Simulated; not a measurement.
**Magnetic states of Sr2MnO4**

```
CELL_PARAMETERS angstrom
-3.78700 3.78700 12.49600
1.89350 -1.89350 6.24800
1.89350 1.89350 -6.24800
ATOMIC_POSITIONS crystal
Sr 0.17800 0.35600 0.00000
Sr 0.32200 0.64400 0.00000
Mn 0.00000 0.00000 0.00000
O 0.25000 0.00000 0.50000
O 0.00000 0.50000 0.50000
O 0.07850 0.15700 0.00000
O 0.42150 0.84300 0.00000
Sr 0.67800 0.35600 0.00000
Sr 0.82200 0.64400 0.00000
Mn 0.50000 0.00000 0.00000
O 0.75000 0.00000 0.50000
O 0.50000 0.50000 0.50000
O 0.57850 0.15700 0.00000
O 0.92150 0.84300 0.00000
```

Method: PBE, PAW datasets, plane waves to 420 eV, 4×8×8 Γ-centred mesh, fermi-dirac occupations of width 0.050 eV. The atoms are fixed and numbered as listed; spin is collinear, without spin-orbit coupling.

The cycle has several fixed points for this cell. Moments (μB):

```json
{"state": "A", "Mn3": "2.33", "Mn10": "2.33", "other atoms together": "0.50", "size of the net moment a cell": "6.00"}
{"state": "B", "Mn3": "2.29", "Mn10": "-2.29", "other atoms together": "0.00", "size of the net moment a cell": "0.00"}
{"state": "C", "Mn3": "0.00", "Mn10": "0.00", "other atoms together": "0.00", "size of the net moment a cell": "0.00"}
```

Site moments are taken in small spheres that don't touch (radius about 0.4 of the atom's shortest bond), so those of the magnetic atoms read low, and they needn't add up to the net moment. State C was run without spin polarisation.

Problem. What is the order in energy at zero smearing?

Solution. State B (antiparallel, compensated) is lowest; A (parallel moments) lies 9.4 meV above it, C (without moments) lies 162 meV above it, all counted an atom of the cell.

Problem. How much does the cell gain by forming moments?

Solution. 162 meV an atom of the cell, or 1131 meV for each Mn atom, against state C, which has none. A run without spin would miss this and give wrong energies and forces. That state isn't the paramagnet, which keeps its moments, so this is no ordering energy.

The cell is that of a Crystallography Open Database entry, unchanged but doubled along one cell vector so that moments can oppose.

Caveats: only orders that fit this cell and collinear spins were tried, so the true order may need a larger cell or canted moments; atoms and cell are not relaxed, and each state would relax in its own way; semilocal functionals without U often misplace the states of 3d oxides, halides and chalcogenides; the k mesh is coarse, so differences of a few meV are uncertain where a state is a metal; one start a pattern, so a lower state of the same pattern may exist.
